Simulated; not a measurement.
Runs of the program on KNi2S2. Symmetry: I4/mmm, No. 139, tetragonal system. Conventional cell: a = 3.791 Å, b = 3.791 Å, c = 12.829 Å, α = 90.00°, β = 90.00°, γ = 90.00°. Ni (site symmetry -4m2) has 4 S at 2.36 Å and 4 Ni at 2.68 Å as nearest neighbours. Around K (site symmetry 4/mmm) lie 8 S at 3.23 Å. S (site symmetry 4mm) is surrounded by 4 Ni at 2.36 Å.

```tsv
task	level	cell	points for each segment of the path	gap on the mesh (eV)	pressure (GPa)	moment (μB)	relaxed volume (Å³/atom)	largest force (eV/Å)
relaxation of cell and atoms	BLYP	relaxed	-	-	0.0	1.51	20.01	-
band structure	LDA	as given	14	none	-10.6	2.17	-	1.85
band structure	BLYP	as given	14	none	1.2	2.47	-	0.85
relaxation of cell and atoms	BLYP+D4	relaxed	-	-	0.0	1.00	(a)	-
relaxation of cell and atoms	PBEsol+D4	relaxed	-	-	0.0	0.00	(b)	-
relaxation of cell and atoms	BLYP+D3(BJ)	relaxed	-	-	0.0	0.00	17.24	-
band structure	PBEsol	as given	14	none	-7.4	(c)	-	1.56
relaxation of cell and atoms	LDA	relaxed	-	none	0.0	0.00	16.38	-
```

Alike in all rows: potentials or basis built-in PAW; spin collinear, ferromagnetic start; k mesh 10 × 10 × 10; cutoff (eV) 420; smearing fermi-dirac 0.05 eV.

Estimate the missing entries.

(a) 18.44; (b) 16.67; (c) 2.43.

Caveats: the PAW data sets come from PBE, with cores solved anew for the run's functional, which leaves a small shift of forces and pressure; the plane-wave basis is chosen anew once the cell has moved, so the energies of steps on either side of that aren't comparable (some runs); the potentials were made for another functional, which shifts forces and pressure (some runs); forces of over 1 eV/Å show positions far from the minimum, so gaps and moduli don't describe the material at rest (some runs); the volume moved by -11 % from the deposited cell, more than functionals usually miss (some runs).

A k mesh can miss the band edges.

A gap of «none» marks a metal or a gap under the smearing width.

Not every run made on this cell is shown here.

Run times: 8 timed runs behind this (inputs of 5 atoms) took 29 s to 2.5 min of wall time each (median 65 s), on 2 threads of various AMD EPYC and Intel Xeon processors. Among them: BLYP band structure, 29 s; PBEsol band structure, 34 s; PBEsol+D4 cell relaxation, 59 s; BLYP+D4 cell relaxation, 70 s; BLYP cell relaxation, 89 s; LDA cell relaxation, 2.5 min. Launch command: `dft run input.yaml --threads 2 --pin off --max-ram 5632MiB --backend cpu --events-out ev --progress --plain --runs-dir out`. This isn't a like-for-like benchmark. The hosts were shared, so the times are rough. The program was a development build.
